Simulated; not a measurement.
Crystal: Ir.

```
Ir
1.0
     0.00000    1.91560    1.91560
     1.91560    0.00000    1.91560
     1.91560    1.91560    0.00000
Ir
1
Direct
  0.00000 0.00000 0.00000
```

Program: an electronic-structure code. Alike in all runs: cell as given.

Question: Order these runs on this cell by their pressure, lowest first.
A. level BLYP; potentials or basis all-electron LAPW, scalar-relativistic; spin off; k mesh 12 × 12 × 12; cutoff (eV) 284; smearing fermi-dirac 0.05 eV; basis error allowed 0.001 eV/atom; mesh quality not flagged
B. level PBE; potentials or basis all-electron LAPW, scalar-relativistic; spin off; k mesh 5 × 5 × 5; cutoff (eV) 263; smearing fermi-dirac 0.06 eV; basis error allowed 0.002 eV/atom; mesh quality coarse
C. level PBE; potentials or basis all-electron LAPW, relativistic spinors; spin SOC, no magnetisation; k mesh 9 × 9 × 9; cutoff (eV) 284; smearing fermi-dirac 0.05 eV; basis error allowed 0.001 eV/atom; mesh quality coarse
D. level PBEsol; potentials or basis all-electron LAPW, relativistic spinors; spin SOC, no magnetisation; k mesh 9 × 9 × 9; cutoff (eV) 284; smearing fermi-dirac 0.05 eV; basis error allowed 0.001 eV/atom; mesh quality coarse

Answer: D (-0.2 GPa), C (11.6 GPa), B (16.2 GPa), A (28.7 GPa).

Caveats: some runs use coarse meshes; the k mesh is thin for a metal, which can move the energy by tens of meV per atom (some runs); so large a pressure means that the cell lies far from this level's equilibrium, or that cutoff or potentials fall short (some runs); the pressure on the cell as given is tens of GPa (some runs).

Wall time of the runs: PBE single point, 1.5 s; BLYP band structure, 9.8 s; PBEsol band structure with spin-orbit coupling, 61 s; PBE band structure with spin-orbit coupling, 61 s. They ran on one thread of Arm Neoverse V1 or Arm Neoverse V2. Launch command: `dft run input.yaml --threads 1 --pin off --max-ram 3072MiB --backend cpu --events-out ev --progress --plain --runs-dir out`. Each time covers all that its run computed. The hosts were shared, so the times are rough. The program was a development build.
